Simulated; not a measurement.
Write the native input for the program that does the following.

```yaml
Task: dielectric tensor
Functional: PBE
Potentials_or_basis: all-electron PAW datasets made for the crystal
Cutoff: 270 eV (chosen from the basis error)
k_mesh: 7 × 7 × 4
Occupations: fixed
Spin: no spin polarisation
```

Crystal: PbI2.

```
Pb I
1.0
     4.55500    0.00000    0.00000
    -2.27750    3.94475    0.00000
     0.00000    0.00000    6.97700
Pb I
1 2
Direct
  0.00000 0.00000 0.00000
  0.66667 0.33333 0.73500
  0.33333 0.66667 0.26500
```

One way to write it, as run:

input.yaml

```yaml
crystal:
  lattice:
    - [4.555, 0.0, 0.0]
    - [-2.2775, 3.9447457142, 0.0]
    - [0.0, 0.0, 6.977]
  atoms:
    - { symbol: Pb, position: [0.0, 0.0, 0.0] }
    - { symbol: I, position: [0.6666666667, 0.3333333333, 0.735] }
    - { symbol: I, position: [0.3333333333, 0.6666666667, 0.265] }
kpoints:
  mp_grid: { grid: [7, 7, 4] }
scf:
  occupations: { method: fixed }
hamiltonian:
  xc: pbe
  pseudopotentials: { kind: all_electron, datasets: crystal }
output: {}
dielectric: {}
```

Potentials or basis: all-electron PAW datasets made for the crystal.

Run with:

```sh
$ dft run input.yaml --threads 2 --pin off --max-ram 6144MiB --backend cpu --events-out ev --progress --plain --runs-dir out
```

It gave:

```json
{
  "Band gap on the k mesh": "2.21 eV, direct"
}
```

Caveat: spin-orbit coupling is left out, which as a rule narrows the gap of such compounds by several tenths of an eV; an odd mesh through Γ misses points on the zone boundary, where band edges often lie.

Run time: 2 min on 2 threads of Arm Neoverse V1 (shared host), peak memory 1.5 GiB.
